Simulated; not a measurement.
# Relaxation of SiRu

The calculation used DFT r2SCAN, scalar-relativistic, plane waves, PAW. Settings: 500 eV cutoff, 6×6×6 k-mesh, Gaussian smearing of 0.10 eV, no spin polarisation.

What was changed: 8 of 8 Ti sites taken by Ru, cell and atoms relaxed.

Command:

```bash
dft run input.yaml --threads 2 --pin off --max-ram 5120MiB --backend cpu --events-out ev --progress --plain --runs-dir out
```

Input:

```yaml
crystal:
  lattice:
    - [-4.1187376235, 0.0, 4.1190100354]
    - [-4.1187376235, 0.0, -4.1190100354]
    - [0.0, -5.8288358008, 0.0]
  atoms:
    - { symbol: Ru, position: [0.525375, 0.474625, 0.5] }
    - { symbol: Ru, position: [0.025375, 0.974625, 0.5] }
    - { symbol: Ru, position: [0.525375, 0.974625, 0.5] }
    - { symbol: Ru, position: [0.025375, 0.474625, 0.5] }
    - { symbol: Ru, position: [0.525375, 0.974625, 1.0] }
    - { symbol: Ru, position: [0.025375, 0.474625, 1.0] }
    - { symbol: Ru, position: [0.525375, 0.474625, 1.0] }
    - { symbol: Ru, position: [0.025375, 0.974625, 1.0] }
    - { symbol: Si, position: [0.775375, 0.224625, 0.25] }
    - { symbol: Si, position: [0.275375, 0.724625, 0.25] }
    - { symbol: Si, position: [0.275375, 0.724625, 0.75] }
    - { symbol: Si, position: [0.775375, 0.224625, 0.75] }
    - { symbol: Si, position: [0.275375, 0.224625, 0.75] }
    - { symbol: Si, position: [0.775375, 0.724625, 0.75] }
    - { symbol: Si, position: [0.275375, 0.224625, 0.25] }
    - { symbol: Si, position: [0.775375, 0.724625, 0.25] }
basis:
  ecutwfc: 500
kpoints:
  mp_grid: { grid: [6, 6, 6] }
hamiltonian:
  xc: r2scan
scf:
  occupations: { method: gaussian, width: 0.1 }
output:
  forces: true
  stress: true
  eigenvalues: true
relax:
  adjacent_minimum: "off"
  f_tol: 0.015
  max_steps: 60
  cell: { stress_tol: 0.15 }
```

F is the free energy. Steps run on the plane waves of an earlier cell, but the last one, and at times one on the way, on a freshly chosen basis, so a repeated geometry can differ a little in energy.

Steps:

```
step F − F(1) (eV) largest force component (eV/Å) V (Å³/atom) P (GPa)
   1         0.0000                           0.000       12.361    -0.26
   2        -0.0001                           0.000       12.347     0.06
   3        -0.0003                           0.000       12.349    -0.01
   4        -0.0002                           0.000       12.349    -0.01
```

Relaxed structure:

```yaml
crystal:
  lattice:
    - [-4.11843, 0.00000, 4.11861]
    - [-4.11843, 0.00000, -4.11861]
    - [0.00000, -5.82439, 0.00000]
  atoms:
    - { symbol: Ru, position: [0.52537, 0.47462, 0.50000] }
    - { symbol: Ru, position: [0.02537, 0.97462, 0.50000] }
    - { symbol: Ru, position: [0.52537, 0.97462, 0.50000] }
    - { symbol: Ru, position: [0.02537, 0.47463, 0.50000] }
    - { symbol: Ru, position: [0.52537, 0.97462, 0.00000] }
    - { symbol: Ru, position: [0.02537, 0.47463, 0.00000] }
    - { symbol: Ru, position: [0.52537, 0.47462, 0.00000] }
    - { symbol: Ru, position: [0.02537, 0.97462, 0.00000] }
    - { symbol: Si, position: [0.77538, 0.22462, 0.25000] }
    - { symbol: Si, position: [0.27537, 0.72462, 0.25000] }
    - { symbol: Si, position: [0.27537, 0.72462, 0.75000] }
    - { symbol: Si, position: [0.77538, 0.22462, 0.75000] }
    - { symbol: Si, position: [0.27537, 0.22462, 0.75000] }
    - { symbol: Si, position: [0.77538, 0.72462, 0.75000] }
    - { symbol: Si, position: [0.27537, 0.22462, 0.25000] }
    - { symbol: Si, position: [0.77538, 0.72462, 0.25000] }
```

Symmetry: Pm-3m, No. 221, cubic system. Conventional cell: a = 2.912 Å, b = 2.912 Å, c = 2.912 Å, α = 90.00°, β = 90.00°, γ = 90.00°. Around Ru (site symmetry m-3m) lie 8 Si at 2.52 Å. Si (site symmetry m-3m) has 8 Ru at 2.52 Å as nearest neighbours.

The run converged. It took 120 s on 2 threads of Oxide Virtual Turin-like Processor (Zen 5), with other jobs on the host, peak memory 1.5 GiB.